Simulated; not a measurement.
Input and command of a calculation (plane waves; scalar-relativistic PAW potentials unless the input names others):

```yaml
crystal:
  lattice:
    - [-5.1158283576, -5.1158283576, 0.0]
    - [-5.1158283576, 0.0, -5.1158283576]
    - [0.0, -5.1158283576, -5.1158283576]
  atoms:
    - { symbol: Ru, position: [0.4986578394, 0.4999983298, 0.0019176764], spin: 3.0 }
    - { symbol: Zr, position: [1.0024993198, 0.4970159992, -0.0018781394] }
    - { symbol: Zr, position: [0.4972724878, 1.0024019508, -0.0017255633] }
    - { symbol: Zr, position: [1.0023506896, 1.0025791797, -0.0017770432] }
    - { symbol: Zr, position: [0.4974481656, 0.4972685643, 0.5035122063] }
    - { symbol: Zr, position: [1.0023305268, 0.4971459273, 0.5036333561] }
    - { symbol: Zr, position: [0.4973992768, 1.0021139291, 0.5035335956] }
    - { symbol: Zr, position: [0.9995775749, 0.9998434699, 0.5010748321] }
    - { symbol: O, position: [0.3548244892, 0.365521127, 0.4146373564] }
    - { symbol: O, position: [0.8589361516, 0.4303252789, 0.3600995339] }
    - { symbol: O, position: [0.4312217583, 0.8584994485, 0.3518692548] }
    - { symbol: O, position: [0.8590843789, 0.8508953874, 0.3598675524] }
    - { symbol: O, position: [0.3650792265, 0.354466184, 0.866024091] }
    - { symbol: O, position: [0.9167853233, 0.3641009702, 0.8550939752] }
    - { symbol: O, position: [0.3650143506, 0.9143123771, 0.8664122277] }
    - { symbol: O, position: [0.8510298313, 0.8590279383, 0.931377119] }
    - { symbol: O, position: [0.1064660006, 0.1177207759, 0.158582938] }
    - { symbol: O, position: [0.6140192818, 0.1775959798, 0.1146402631] }
    - { symbol: O, position: [0.176950565, 0.6138899262, 0.0952181897] }
    - { symbol: O, position: [0.6143697373, 0.5939475789, 0.1144939333] }
    - { symbol: O, position: [0.1184691647, 0.105897384, 0.6186715488] }
    - { symbol: O, position: [0.6569961965, 0.117857906, 0.6072116243] }
    - { symbol: O, position: [0.1181416931, 0.6573120042, 0.6188927166] }
    - { symbol: O, position: [0.5946929775, 0.6133734961, 0.6790222689] }
  host:
    lattice:
      - [0.0, 2.5579141788, 2.5579141788]
      - [2.5579141788, 0.0, 2.5579141788]
      - [2.5579141788, 2.5579141788, 0.0]
    atoms:
      - { symbol: Zr, position: [0.0, 0.0, 0.0] }
      - { symbol: O, position: [0.25, 0.25, 0.25] }
      - { symbol: O, position: [0.75, 0.75, 0.75] }
total_charge: 1
basis:
  ecutwfc: 420
  xc_grid: 2
kpoints:
  mp_grid: { grid: [2, 2, 2], shift: [0.0, 0.0, 0.0] }
hamiltonian:
  xc: pbe
scf:
  occupations: { method: gaussian, width: 0.025 }
  initial_density: { chi_scale: 0.1 }
output:
  forces: true
  eigenvalues: true
magnetization:
  spin_polarized: true
relax:
  adjacent_minimum: "off"
  f_tol: 0.025
  max_steps: 45
```

```bash
dft run input.yaml --threads 4 --pin off --max-ram 10240MiB --backend cpu --events-out ev --progress --plain --runs-dir out
```

Abridged log:
```
Pseudopotentials: kind: paw
Pseudopotential: Ru, paw, valence charge 16, recommended cutoff 420 eV (normal)
Pseudopotential: Zr, paw, valence charge 12, recommended cutoff 420 eV (normal)
Pseudopotential: O, paw, valence charge 6, recommended cutoff 420 eV (normal)
Functional definition: PBE
Crystal: 24 atoms, lattice volume = 267.780 Å³
Basis set: ecut = 420 eV, 5209 PW (Γ), exchange–correlation on 100×100×100 points (8 copies of the dense FFT grid, shifted against one another)
Bands: 123, of which v1, the nominal top of the filled ones, is band 98 counted from 1 (97 counted from 0)
Symmetry: 1 space group operations
Space group: P1 (ITA 1), of the structure as read, at distance tolerance 6.4e-5 Å
Magnetic group: BNS 1.1 (UNI 1), of the structure as read, at distance tolerance 6.4e-5 Å
k-points: 8
Initial density: superposition of atomic densities (chi_scale 0.1, normalization cell, long waves kept (reshape's long-wave potential 0.10 eV rms))
Starting moments: Σ|m| = 3 μB on 1 of 24 sites
Initial wavefunctions: pseudopotential atomic-orbital guess
Functional: x = pbe(κ = 0.804, μ = 0.21951497), c = pbe(β = 0.06672455)
SCF iter   1: F=—  HF=-44292.172002 eV  |F-HF|=—  |Δ(HF+E_count)|=         —  Δρ=4.91e-2 (↑4.91e-2 ↓3.78e-2) dr2=3.52e1  dr2_m=3.29e-1  M=2.236 μB ∫|m|=2.721 μB  β_m=0.30  ethr=3.10e-3  ⟨swp⟩=5.9  Hψ=6270  notcnv=0  defer=46
Mixer restart at iter 1: flushing history
spin=Collinear: Kerker preconditioning applied to the charge; magnetization (m = ρ↑ − ρ↓) channel mixes plain (no charge-response kernel on spin).
SCF iter   2: F=—  HF=-44291.848507 eV  |F-HF|=—  |Δ(HF+E_count)|=   3.23e-1  Δρ=3.26e-2 (↑3.26e-2 ↓2.48e-2) dr2=1.70e1  dr2_m=1.68e-1  M=2.295 μB ∫|m|=2.559 μB  β_m=0.54  ethr=3.10e-3  ⟨swp⟩=2.9  Hψ=3864  notcnv=0  defer=300
SCF iter   3: F=—  HF=-44289.773530 eV  |F-HF|=—  |Δ(HF+E_count)|=    2.07e0  Δρ=1.68e-2 (↑1.61e-2 ↓1.68e-2) dr2=2.59e0  dr2_m=2.88e-1  M=1.282 μB ∫|m|=1.771 μB  β_m=0.65  ethr=3.10e-3  ⟨swp⟩=3.5  Hψ=3046  notcnv=0  defer=300
SCF iter   4: F=—  HF=-44289.959430 eV  |F-HF|=—  |Δ(HF+E_count)|=   1.86e-1  Δρ=1.10e-2 (↑5.68e-3 ↓1.10e-2) dr2=5.30e-1  dr2_m=1.00e-1  M=1.000 μB ∫|m|=1.340 μB  β_m=0.82  ethr=1.33e-3  ⟨swp⟩=3.1  Hψ=3439  notcnv=0  defer=290
SCF iter   5: F=—  HF=-44290.242144 eV  |F-HF|=—  |Δ(HF+E_count)|=   2.83e-1  Δρ=6.27e-3 (↑6.27e-3 ↓4.40e-3) dr2=1.98e-1  dr2_m=1.10e-2  M=1.000 μB ∫|m|=1.127 μB  β_m=0.74  ethr=2.72e-4  ⟨swp⟩=2.9  Hψ=3811  notcnv=0  defer=289
SCF iter   6: F=—  HF=-44290.215146 eV  |F-HF|=—  |Δ(HF+E_count)|=         —  Δρ=2.43e-3 (↑1.78e-3 ↓2.43e-3) dr2=3.81e-2  dr2_m=5.07e-3  M=1.000 μB ∫|m|=1.092 μB  β_m=0.74  ethr=1.02e-4  ⟨swp⟩=2.2  Hψ=3314  notcnv=0  defer=286
Mixer restart at iter 6: flushing history
   ...
  atom   3  Zr     0.00164602    -0.01751457    -0.00065401
  atom   4  Zr     0.00480510     0.00026161    -0.00024851
  atom   5  Zr    -0.00733504     0.00227107    -0.00170828
  atom   6  Zr     0.00002321     0.01150063    -0.00182917
  atom   7  Zr     0.00098150     0.00178907     0.01056345
  atom   8  Zr    -0.00303404    -0.00437761     0.00479896
  atom   9  O     -0.00100494    -0.00165188     0.00085399
  atom  10  O     -0.00008010    -0.00399417     0.00064691
  atom  11  O     -0.00096922     0.00508040    -0.00164773
  atom  12  O      0.00236713    -0.00398976    -0.00257328
  atom  13  O     -0.00143501     0.00035034     0.00022274
  atom  14  O      0.00239327     0.00172736    -0.00219874
  atom  15  O     -0.00021395     0.00132524     0.00188261
  atom  16  O      0.00191131     0.00578785     0.00093947
  atom  17  O      0.00579348    -0.00556929    -0.00499718
  atom  18  O      0.00177861     0.01072474     0.00367121
  atom  19  O      0.00130398    -0.01035048    -0.00433445
  atom  20  O     -0.00095764     0.01053637    -0.00524495
  atom  21  O      0.00509696     0.00578770     0.00361440
  atom  22  O     -0.00465048    -0.00434712     0.00234180
  atom  23  O     -0.00534850     0.00598554    -0.00368785
  atom  24  O     -0.00003934    -0.01048850     0.00342138
--- Relaxed structure (2 steps of the walk, 2 accepted, 0 SCFs on fresh bases) ---
  F+E_penalty+E_count = -44290.21923857 eV   max|allowed force component| = 1.751e-2 eV/Å
  atoms:
    - { symbol: Ru, position: [0.49865783, 0.49999832, 0.00191767] }
    - { symbol: Zr, position: [1.0024993198, 0.49701599, -0.00187813] }
    - { symbol: Zr, position: [0.49727248, 1.0024019508, -0.00172556] }
    - { symbol: Zr, position: [1.0023506896, 1.0025791797, -0.00177704] }
    - { symbol: Zr, position: [0.49744816, 0.49726856, 0.50351220] }
    - { symbol: Zr, position: [1.00233052, 0.49714592, 0.5036333561] }
    - { symbol: Zr, position: [0.49739927, 1.0021139291, 0.50353359] }
    - { symbol: Zr, position: [0.99957757, 0.99984346, 0.50107483] }
    - { symbol: O, position: [0.35482448, 0.36552112, 0.4146373564] }
    - { symbol: O, position: [0.8589361516, 0.43032527, 0.3600995339] }
    - { symbol: O, position: [0.43122175, 0.85849944, 0.3518692548] }
    - { symbol: O, position: [0.85908437, 0.85089538, 0.3598675524] }
    - { symbol: O, position: [0.36507922, 0.35446618, 0.866024091] }
    - { symbol: O, position: [0.91678532, 0.3641009702, 0.8550939752] }
    - { symbol: O, position: [0.36501435, 0.91431237, 0.86641222] }
    - { symbol: O, position: [0.8510298313, 0.85902793, 0.931377119] }
    - { symbol: O, position: [0.1064660006, 0.11772077, 0.158582938] }
    - { symbol: O, position: [0.61401928, 0.1775959798, 0.1146402631] }
    - { symbol: O, position: [0.17695056, 0.61388992, 0.09521818] }
    - { symbol: O, position: [0.61436973, 0.59394757, 0.11449393] }
    - { symbol: O, position: [0.11846916, 0.10589738, 0.61867154] }
    - { symbol: O, position: [0.65699619, 0.11785790, 0.60721162] }
    - { symbol: O, position: [0.1181416931, 0.6573120042, 0.6188927166] }
    - { symbol: O, position: [0.59469297, 0.6133734961, 0.6790222689] }
```

Apart from outputs and empty bands, the input differs from a reference run on usual settings in scf.initial_density.chi_scale: not typed → 0.1; scf.occupations.width: 0.01 → 0.025. The reference, at the same start, ended its own course with largest force 0.012 eV/Å, gap on the mesh 0.05 eV. This run converged in 18 SCF iterations over all its steps (reference: 18) with an energy at zero smearing 0.01 meV/atom above the reference's, largest force 0.018 eV/Å, gap on the mesh 0.05 eV.

Time: 31 s on 4 threads of Intel(R) Xeon(R) Platinum 8488C (Sapphire Rapids) (shared host), peak memory 1.3 GiB.